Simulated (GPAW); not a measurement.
Runs of GPAW 26.7.0 on SiC (Moissanite 3C). The structure is cubic, space group F-43m (No. 216). The conventional cell has a = 4.358 Å, b = 4.358 Å, c = 4.358 Å, α = 90.00°, β = 90.00°, γ = 90.00°. Around Si (site symmetry -43m) lie 4 C at 1.89 Å. Around C (site symmetry -43m) lie 4 Si at 1.89 Å. 

```tsv
task	level	potentials or basis	k mesh	cutoff (eV)	smearing	maxiter	valence bands	conduction bands	scissors	integrate gamma	mesh quality	gap on the mesh (eV)	V0 of scaled cells (Å³/atom)	B0 (GPa)
equation of state	BEEF-vdW	GPAW PAW data sets (gpaw-data 1.2.1), pw	10 × 10 × 10	800	fermi-dirac 0.05 eV	150	-	-	-	-	not flagged	-	(c)	208
single point	LDA	the program's PAW data sets (release 1.2.1) made for this functional, pw	8 × 8 × 8	650	fermi-dirac 0.05 eV	120	-	-	-	-	not flagged	1.31	-	-
equation of state	RPBE+D4	the program's PAW data sets (release 1.2.1) made for this functional, pw	10 × 10 × 10	800	fermi-dirac 0.05 eV	150	-	-	-	-	not flagged	-	(a)	222
equation of state	BLYP	PAW data sets generated in the run's folder for this functional, pw	10 × 10 × 10	800	fermi-dirac 0.05 eV	150	-	-	-	-	not flagged	-	10.79	199
band structure	BEEF-vdW	GPAW PAW data sets (gpaw-data 1.2.1), pw	10 × 10 × 10	800	fermi-dirac 0.05 eV	150	-	-	-	-	not flagged	1.56	-	-
band structure	vdW-DF	GPAW PAW data sets (gpaw-data 1.2.1), pw	10 × 10 × 10	800	fermi-dirac 0.05 eV	150	-	-	-	-	not flagged	(b)	-	-
single point	HSE06	GPAW PAW data sets (gpaw-data 1.2.1), pw	5 × 5 × 5	600	fermi-dirac 0.05 eV	60	-	-	-	-	coarse	2.81	-	-
```

Alike in all rows: no spin polarisation; cell as given.

Task: Estimate the missing entries.

Result: (a) 10.25; (b) 1.64; (c) 10.57.

Caveats: some runs use coarse meshes; the PAW data sets were made with another functional, which shifts forces and pressure a little (some runs); the cutoff is short for stress and forces, so pressures can be off by a GPa or more (some runs); an odd mesh through Γ misses points on the zone boundary, where band edges often lie (some runs).

Wall-clock times with 2 atoms in the input: LDA single point, 4.4 s; vdW-DF band structure, 29 s; BEEF-vdW band structure, 30 s; BLYP equation of state, 75 s; BEEF-vdW equation of state, 92 s; RPBE+D4 equation of state, 98 s; HSE06 single point, 24 min. They ran on one thread of Arm Neoverse V1 or Arm Neoverse V2. This isn't a like-for-like benchmark. The hosts were shared with other jobs.
